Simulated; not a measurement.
A plane-wave DFT run (scalar-relativistic PAW potentials unless the input names others): input and command.

```yaml
crystal:
  lattice:
    - [-3.1542061832, 0.0, 0.0]
    - [-1.5771030916, -2.7316226834, 0.0]
    - [0.0, 0.0, 11.8399091344]
  atoms:
    - { symbol: W, position: [0.3333333333, 0.3333333333, 0.2563345081] }
    - { symbol: W, position: [0.6666666667, 0.6666666667, 0.7690035242] }
    - { symbol: S, position: [0.3333333333, 0.3333333333, 0.6360042834] }
    - { symbol: S, position: [0.6666666667, 0.6666666667, 0.1233352673] }
    - { symbol: S, position: [0.3333333333, 0.3333333333, 0.902002765] }
    - { symbol: S, position: [0.6666666667, 0.6666666667, 0.3893337489] }
basis:
  ecutwfc: 420
  ecutrho_ratio: 0
kpoints:
  mp_grid: { grid: [10, 10, 3] }
hamiltonian:
  xc: pbe
  dispersion: d3bj
scf:
  occupations: { method: gaussian, width: 0.05 }
  max_iter: 50
output:
  forces: true
  eigenvalues: true
  stress: true
```

```bash
dft run input.yaml --threads 2 --pin off --max-ram 5120MiB --backend cpu --events-out ev --progress --plain --runs-dir out
```

Q: Will this input run?

A: The program refuses it, because of a density cutoff too low for products of the waves, which reach up to 4 times the waves' cutoff (basis.ecutrho_ratio: not typed → 0). Without that key it is accepted.

Abridged log:
```
Error: invalid value for `basis.ecutrho_ratio`: must be in [1, 1024]; got 0
```